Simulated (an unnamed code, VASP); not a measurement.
**CuO: VASP beside the unnamed code**

File INCAR:

```
PREC     = Accurate       # precision mode
ENCUT    = 520            # plane-wave cutoff, eV
EDIFF    = 1E-7           # SCF threshold, eV
ISMEAR   = -1             # smearing method
SIGMA    = 0.05           # smearing width, eV
LREAL    = F              # projectors in reciprocal space
LASPH    = T              # aspherical terms in the spheres
NELM     = 60             # most SCF steps
ALGO     = Normal         # electronic algorithm
ISIF     = 2              # what is computed and relaxed
LWAVE    = F              # write WAVECAR
LCHARG   = F              # write CHGCAR
GGA      = PE             # functional
NBANDS   = 25             # bands
```

File KPOINTS:

```
Automatic mesh
0
Gamma
  9 9 5
```

The input POSCAR:

```
CuO
1.0
    2.0300165018     -2.1957871937      0.0000000000
    2.0300165018      2.1957871937      0.0000000000
    0.0000000000      0.0000000000      5.2570503003
Cu O
2 2
Direct
    0.5000000000      0.0000000000      0.0000000000
    0.0000000000      0.5000000000      0.5000000000
    0.5000000000      0.5000000000      0.2500000000
    0.5000000000      0.5000000000      0.7500000000
```

Contents of input.yaml:

```yaml
crystal:
  lattice:
    - [2.0300165018, -2.1957871937, 0.0]
    - [2.0300165018, 2.1957871937, 0.0]
    - [0.0, 0.0, 5.2570503003]
  atoms:
    - { symbol: Cu, position: [0.5, 0.0, 0.0] }
    - { symbol: Cu, position: [0.0, 0.5, 0.5] }
    - { symbol: O, position: [0.5, 0.5, 0.25] }
    - { symbol: O, position: [0.5, 0.5, 0.75] }
hamiltonian:
  xc: pbe
  pseudopotentials: { kind: paw }
kpoints:
  mp_grid: { grid: [9, 9, 5] }
scf:
  occupations: { method: fermi_dirac, width: 0.05 }
output:
  forces: true
  stress: true
  eigenvalues: true
  write_density: true
  write_potential: true
  elf: true
  volumetric_format: npy
```

Change from the starting cell: volume scaled by 1.06.

Alike in both runs: task single point; functional PBE; k mesh 9 × 9 × 5; occupations fermi-dirac, width 0.05 eV; no spin polarisation.

|  | VASP | unnamed code |
| --- | --- | --- |
| version | VASP 6.6.1 | unnamed code |
| potentials or method | VASP PAW PBE potentials, release 64 (Cu, O) | unnamed-code PAW |
| plane-wave cutoff (eV) | 520 | 420 |
| valence electrons in the cell | 34 | 50 |

|  | VASP | unnamed code | unnamed code less VASP |
| --- | --- | --- | --- |
| gap on the k mesh at the Fermi level (eV) | none | none | - |
| pressure (GPa) | -6.1 | -6.6 | -0.54 |
| largest component of the traceless stress (GPa) | 2.11 | 2.34 | +0.225 |

A gap of «none» marks a metal or a gap that the smearing closes. The two sets of potentials don't hold the same shells in valence.

Caveats: the run has no spin polarisation; semilocal functionals often make such compounds metallic where correlation or magnetic order opens a gap, which also shifts bond lengths; the pressure holds a Pulay correction of +0.6 GPa for the finite cutoff (unnamed code).

Run times:

- unnamed code: 4 s of wall time on 2 threads of an AMD EPYC 7R43 (Zen 3), started by `dft run input.yaml --threads 2 --pin off --max-ram 5120MiB --backend cpu --events-out ev --progress --plain --runs-dir out`.

Each run was timed once on a host shared with other jobs, which can slow it. A time includes anything else that the run computed. The unnamed code was a development build.
